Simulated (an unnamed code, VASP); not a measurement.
One calculation of TlCl, two programs

Contents of POSCAR:

```
TlCl
1.0
    0.0000000000      3.2195507644      3.2195507644
    3.2195507644      0.0000000000      3.2195507644
    3.2195507644      3.2195507644      0.0000000000
Tl Cl
1 1
Direct
    0.0000000000      0.0000000000      0.0000000000
    0.5000000000      0.5000000000      0.5000000000
```

File INCAR.step1:

```
PREC = Accurate ; ENCUT = 520
EDIFF = 1E-5 ; ISMEAR = -1
SIGMA = 0.05 ; LREAL = F
LASPH = T ; NELM = 100
ALGO = Normal ; ISIF = 2
LWAVE = T ; LCHARG = F
NBANDS = 17 ; GGA = PE
```

Contents of INCAR.step2:

```
PREC = Accurate ; ENCUT = 520
EDIFF = 1E-6 ; ISMEAR = -1
SIGMA = 0.05 ; LREAL = F
LASPH = T ; NELM = 100
ALGO = Normal ; ISIF = 2
LWAVE = F ; LCHARG = F
GGA = PE ; LHFCALC = T
HFSCREEN = 0.2 ; AEXX = 0.5
PRECFOCK = Fast ; NBANDS = 17
ISTART = 1
```

KPOINTS

```
regular mesh
0
Gamma
  4 4 4
```

The input input.yaml:

```yaml
crystal:
  lattice:
    - [0.0, 3.2195507644, 3.2195507644]
    - [3.2195507644, 0.0, 3.2195507644]
    - [3.2195507644, 3.2195507644, 0.0]
  atoms:
    - { symbol: Tl, position: [0.0, 0.0, 0.0] }
    - { symbol: Cl, position: [0.5, 0.5, 0.5] }
hamiltonian:
  xc: { exchange: pbe, correlation: pbe, exx: { coeff: 0.5, omega: 0.2 } }
  pseudopotentials: { kind: paw }
kpoints:
  mp_grid: { grid: [4, 4, 4] }
scf:
  occupations: { method: fermi_dirac, width: 0.05 }
output:
  forces: true
  stress: true
  eigenvalues: true
  write_density: true
  write_potential: true
  elf: true
  volumetric_format: npy
```

The cell comes from a database or a generator and needn't be the stable form of this composition.

Alike in both runs: task single point; functional HSE(alpha, omega); k mesh 4 × 4 × 4; occupations fermi-dirac, width 0.05 eV; no spin polarisation.

|  | VASP | unnamed code |
| --- | --- | --- |
| version | VASP 6.6.1 | unnamed code |
| potentials or method | VASP PAW PBE potentials, release 64 (Tl_d, Cl) | unnamed-code PAW |
| plane-wave cutoff (eV) | 520 | 420 |
| valence electrons in the cell | 20 | 20 |

|  | VASP | unnamed code | unnamed code less VASP |
| --- | --- | --- | --- |
| gap on the k mesh at the Fermi level (eV) | 3.99 | 3.99 | -0.001 |
| least direct gap on the mesh (eV) | 3.99 | 3.99 | -0.001 |
| pressure (GPa) | 0.6 | 0.7 | +0.02 |

The functional is the same, so the differences come from potentials, cutoffs and numerics.

Caveats: the k mesh is coarse (spacing up to 0.42 Å⁻¹), so the values aren't converged, least of all with exact exchange; spin-orbit coupling is left out, which as a rule narrows the gap of such compounds by several tenths of an eV; the PAW data sets were made with another functional, which shifts forces and pressure a little (VASP); the PAW data sets come from PBE, with cores solved anew for the run's functional, which leaves a small shift of forces and pressure (unnamed code); the thresholds are loose for stress (unnamed code). A k mesh can miss the band edges.

How long it took:

|  | VASP | unnamed code |
| --- | --- | --- |
| wall time | not given | 12 s |
| run on | 1 core | 2 threads |
| processor | Intel Xeon 6975P-C (Granite Rapids) | AMD EPYC 7R13 (Zen 3) |
| GPUs | none | 1 NVIDIA H100 GPU |
| launch command | `mpirun -np 1 vasp_std > vasp.out` | not recorded |

Each time is that of a single run on a shared host, so it is rough. A time includes anything else that the run computed. The unnamed code was a development build. These times show the scale of the cost.
